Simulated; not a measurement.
# LiNbZnO4 — ¹⁷O NMR of the central transition

Cell: a COD entry, atoms as given.

Space group P4_322 (No. 95); a = 6.0804, c = 8.3988 Å.

| site | Wyckoff | site symmetry | x | y | z |
| --- | --- | --- | --- | --- | --- |
| Li | 4a | .2. | 0.2254 | 0.0000 | 0.2500 |
| Nb | 4b | .2. | 0.5000 | 0.2156 | 0.0000 |
| Zn | 4c | ..2 | 0.2619 | 0.2619 | 0.6250 |
| O13 | 8d | 1 | 0.2637 | 0.0186 | 0.9951 |
| O21 | 8d | 1 | 0.2679 | 0.4794 | 0.0172 |

One atom of each set is listed.

All values are calculated (DFT, PBE, plane waves and PAW, scalar-relativistic, 420 eV cutoff, Γ-centred 4×4×3 k-points, Fermi–Dirac smearing 0.02 eV), not measured.

¹⁷O has I = 5/2 and Q = -25.58 mb (Pyykkö 2018); at 21.1 T its Larmor frequency is ν₀ = 121.8 MHz. Only the quadrupole interaction is simulated: positions count from each site's isotropic chemical shift, and J coupling is left out, as are shift anisotropy and dipolar coupling, which fast spinning averages.

**Question.** Simulate the second-order pattern (fast magic-angle spinning, Gaussian broadening 0.03 kHz) of site O21 (1 Zn at 1.98 Å, 2 Nb at 1.98–2.14 Å, 1 Li at 2.25 Å).

**Answer.** The calculation gives C_Q = -2.50 MHz and η = 0.25, so ν_Q = 0.375 MHz and the centre of gravity lies at -2.58 ppm (-0.315 kHz).

| offset (kHz) | height |
| --- | --- |
| -0.8163 | 0 |
| -0.7957 | 1 |
| -0.7752 | 4 |
| -0.7546 | 7 |
| -0.7341 | 8 |
| -0.7135 | 8 |
| -0.6930 | 8 |
| -0.6724 | 8 |
| -0.6519 | 8 |
| -0.6313 | 9 |
| -0.6108 | 9 |
| -0.5902 | 9 |
| -0.5697 | 11 |
| -0.5491 | 21 |
| -0.5286 | 38 |
| -0.5080 | 47 |
| -0.4875 | 55 |
| -0.4669 | 72 |
| -0.4464 | 92 |
| -0.4258 | 81 |
| -0.4053 | 68 |
| -0.3847 | 62 |
| -0.3642 | 59 |
| -0.3436 | 57 |
| -0.3231 | 57 |
| -0.3025 | 57 |
| -0.2820 | 58 |
| -0.2614 | 61 |
| -0.2409 | 64 |
| -0.2203 | 70 |
| -0.1998 | 82 |
| -0.1792 | 100 |
| -0.1587 | 94 |
| -0.1382 | 76 |
| -0.1176 | 66 |
| -0.0971 | 60 |
| -0.0765 | 48 |
| -0.0560 | 19 |
| -0.0354 | 2 |
| -0.0149 | 0 |

At O21 V_zz points along its one bond to Zn (within 5°).

At this cell the principal stresses reach 5 GPa in size with PBE, which can matter for small gradients. The largest force is 0.5 eV/Å, so the atoms aren't at the calculated equilibrium and relaxing them would move these values. Without spin–orbit coupling (the program notes it for Nb) the gradients can shift by some per cent, and by up to a factor of two, as the program warns.

Time and hardware: the run behind this (28 atoms in its input) took 40 s of wall time on one thread of Intel Xeon 6975P-C (Granite Rapids). Launch command: `dft run input.yaml --threads 1 --pin off --max-ram 3072MiB --backend cpu --events-out ev --progress --plain --runs-dir out`. The host was shared, so the time is rough. The program was a development build.
